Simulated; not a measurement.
AlN: pressure and energy less free atoms against volume per atom

All results are calculated. Periodic Kohn-Sham DFT of a crystal at fixed atoms; pressure and stress are positive in compression; the energy is the free energy less that of spherical unpolarised free atoms; site moments are those in the method's own spheres, positive along +z.

Cell of the first row (space group Fm-3m, No. 225):
```
cell vectors (Å)
   0.0000     1.9376     1.9376
   1.9376     0.0000     1.9376
   1.9376     1.9376     0.0000
atoms (fractions of the cell vectors)
Al  0.00000  0.00000  0.00000
N   0.50000  0.50000  0.50000
```

Settings of every row: method all-electron LAPW; functional PBE; relativity scalar; k mesh 10x10x10; filling fermi-dirac; smearing width 0.02 eV; basis error target 1 meV/atom; nucleus gaussian.

Atom start moment: 0 on all atoms.

```
row  volume per atom (Å³)  pressure (GPa)  energy less free atoms (eV/atom)
  1                 7.275          49.595                           -7.1136
  2                 7.352          45.095                           -7.1365
  3                 7.429          40.803                           -7.1572
  4                 7.584          32.801                           -7.1927
  5                 7.662               ?                                 ?
  6                 7.739          25.513                           -7.2208
  7                 7.816          22.116                           -7.2323
  8                 7.894          18.872                           -7.2422
  9                 8.048          12.819                           -7.2575
 10                 8.126           9.995                            -7.263
 11                 8.203           7.299                           -7.2672
```

Question: what pressure and energy less free atoms should row 5 give?

Worked fit of pressure. Take u = (V_r/V)^(2/3) − 1 with V_r = 7.7775 Å³ an atom, which is twice the finite (Eulerian) strain; such expansions in the strain, on which the Birch-Murnaghan equation of state is built, carry the rest volume and the bulk modulus. The shown rows have u = 0.04553, 0.03822, 0.03103, 0.01694, 0.00331, -0.00329, -0.00986, -0.02253, -0.0288, -0.03489. Least squares give pressure = 23.7905 + 512.975 × u + 1168.13 × u² GPa; a straight line predicts inner rows, each left out in turn, worse (root mean square 0.66 against 0.021 GPa). The rows lie off it by 0.027, -0.008, -0.030, -0.015, 0.012, 0.001, 0.026, -0.007, 0.009, -0.016 (root mean square 0.018 GPa). The withheld row has u = 0.01002, so the fit gives 23.7905 + 512.975 × (0.01002) + 1168.13 × (0.01002)² = 29.048 GPa.

The calculation gave 29.072 GPa. The fit lies 0.024 GPa (0.057 % of the column's range) below it; its largest miss of a shown row is 0.030 GPa.

Worked fit of energy less free atoms. Take u = (V_r/V)^(2/3) − 1 with V_r = 7.7775 Å³ an atom, which is twice the finite (Eulerian) strain; such expansions in the strain, on which the Birch-Murnaghan equation of state is built, carry the rest volume and the bulk modulus. The shown rows have u = 0.04553, 0.03822, 0.03103, 0.01694, 0.00331, -0.00329, -0.00986, -0.02253, -0.0288, -0.03489. Least squares give energy less free atoms = −7.22677 + 1.7333 × u + 16.483 × u² eV/atom; a straight line predicts inner rows, each left out in turn, worse (root mean square 0.0093 against 6.2e-05 eV/atom). The rows lie off it by 0.0001, -0.0001, -0.0001, 0.0000, 0.0001, 0.0000, 0.0001, 0.0000, 0.0000, 0.0000. The withheld row has u = 0.01002, so the fit gives −7.22677 + 1.7333 × (0.01002) + 16.483 × (0.01002)² = -7.2077 eV/atom.

The calculation gave -7.2077 eV/atom. The fit meets it to the printed digit.

Time and hardware: 11 timed runs behind this (inputs of 2 atoms) took 2.4 to 4 s of wall time each (median 3.1 s), on one thread of Intel Xeon 6975P-C (Granite Rapids). Launch command: `dft run input.yaml --threads 1 --pin off --max-ram 3072MiB --backend cpu --events-out ev --progress --plain --runs-dir out`. The hosts were shared, and the program was a development build.
